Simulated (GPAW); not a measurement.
Runs of GPAW 26.7.0 on Li. The structure is cubic, space group Im-3m (No. 229). The conventional cell has a = 3.509 Å, b = 3.509 Å, c = 3.509 Å, α = 90.00°, β = 90.00°, γ = 90.00°. Li (site symmetry m-3m) is surrounded by 8 Li at 3.04 Å. 

| task | level | potentials or basis | cell | k mesh | cutoff (eV) | smearing | eigensolver | optimizer | fmax | max steps | target pressure | mesh quality | gap on the mesh (eV) | pressure (GPa) | relaxed volume (Å³/atom) |
| --- | --- | --- | --- | --- | --- | --- | --- | --- | --- | --- | --- | --- | --- | --- | --- |
| single point | LDA | the program's PAW data sets (release 1.2.1) made for this functional, pw | as given | 11 × 11 × 11 | 800 | gaussian 0.05 eV | - | - | - | - | - | not flagged | none | -1.5 | - |
| relaxation of cell and atoms | BLYP+D4 | PAW data sets generated in the run's folder for this functional, pw | relaxed to 5 GPa | 11 × 11 × 11 | 800 | fermi-dirac 0.05 eV | davidson | LBFGS | 0.02 eV/Å | 40 | 5 GPa | not flagged | none | 4.8 | - |
| relaxation of cell and atoms | RPBE+D3(BJ) | the program's PAW data sets (release 1.2.1) made for this functional, pw | relaxed | 11 × 11 × 11 | 800 | fermi-dirac 0.05 eV | - | FIRE | 0.05 eV/Å | 40 | - | not flagged | none | 0.5 | - |
| band structure | mBEEF | GPAW PAW data sets (gpaw-data 1.2.1), pw | as given | 11 × 11 × 11 | 800 | fermi-dirac 0.05 eV | - | - | - | - | - | not flagged | - | -1.2 | - |
| relaxation of cell and atoms | revPBE+D3(BJ) | the program's PAW data sets (release 1.2.1) made for this functional, pw | relaxed | 11 × 11 × 11 | 800 | fermi-dirac 0.05 eV | - | FIRE | 0.01 eV/Å | 100 | - | not flagged | none | 0.1 | 17.44 |
| relaxation of cell and atoms | RPBE+D4 | the program's PAW data sets (release 1.2.1) made for this functional, pw | relaxed to 10 GPa | 11 × 11 × 11 | 800 | fermi-dirac 0.05 eV | - | FIRE | 0.02 eV/Å | 60 | 10 GPa | not flagged | none | 9.8 | - |
| one-shot levels on a semilocal density | LDA | the program's PAW data sets (release 1.2.1) made for this functional, pw | as given | 7 × 7 × 7 | 600 | fermi-dirac 0.05 eV | - | - | - | - | - | coarse | none | -1.5 | - |
| relaxation of cell and atoms | revPBE+D4 | the program's PAW data sets (release 1.2.1) made for this functional, pw | relaxed to -2 GPa | 11 × 11 × 11 | 800 | fermi-dirac 0.05 eV | - | LBFGS | 0.05 eV/Å | 100 | -2 GPa | not flagged | none | -1.8 | - |
| single point | LDA | the program's PAW data sets (release 1.2.1) made for this functional, pw | as given | 11 × 11 × 11 | 800 | gaussian 0.02 eV | - | - | - | - | - | not flagged | none | -1.5 | - |
| relaxation of cell and atoms | PBEsol+D4 | PAW data sets generated in the run's folder for this functional, pw | relaxed | 11 × 11 × 11 | 800 | fermi-dirac 0.05 eV | - | BFGS | 0.02 eV/Å | 60 | - | not flagged | none | 0.0 | (a) |
| relaxation of cell and atoms | BLYP+D3(BJ) | PAW data sets generated in the run's folder for this functional, pw | relaxed | 11 × 11 × 11 | 800 | fermi-dirac 0.05 eV | davidson | LBFGS | 0.01 eV/Å | 60 | - | not flagged | none | 0.0 | 15.77 |

Alike in all rows: no spin polarisation.

**Question.** Fill in the values left out.

**Answer.** (a) 20.09.

Caveats: some runs use coarse meshes; the real-space grid changes only in steps as the cell moves (some runs); pairwise dispersion overbinds metals, which lowers pressure and volume (some runs); the volume moved by over 15 % at a fixed basis, so the end points are rough (some runs); the volume moved by -45 % from the deposited cell, more than functionals usually miss (some runs); the PAW data sets were made with another functional, which shifts forces and pressure a little (some runs); the volume moved by -19 % from the deposited cell, more than functionals usually miss (some runs); the cutoff is short for stress and forces, so pressures can be off by a GPa or more (some runs).

A gap of «none» marks a metal or a gap under the smearing width.

Runs at the PBE level aren't shown here.

Timing: 11 timed runs behind this needed 4.1 s to 2.3 min of wall time each (median 26 s), on one thread of Arm Neoverse V1. Among them: LDA single point (2 runs), 4.1 s each; revPBE+D4 cell relaxation, 16 s; BLYP+D4 cell relaxation, 25 s; RPBE+D3(BJ) cell relaxation, 30 s; mBEEF band structure, 31 s; RPBE+D4 cell relaxation, 1.8 min. This isn't a like-for-like benchmark. The hosts were shared with other jobs, which can slow a run.
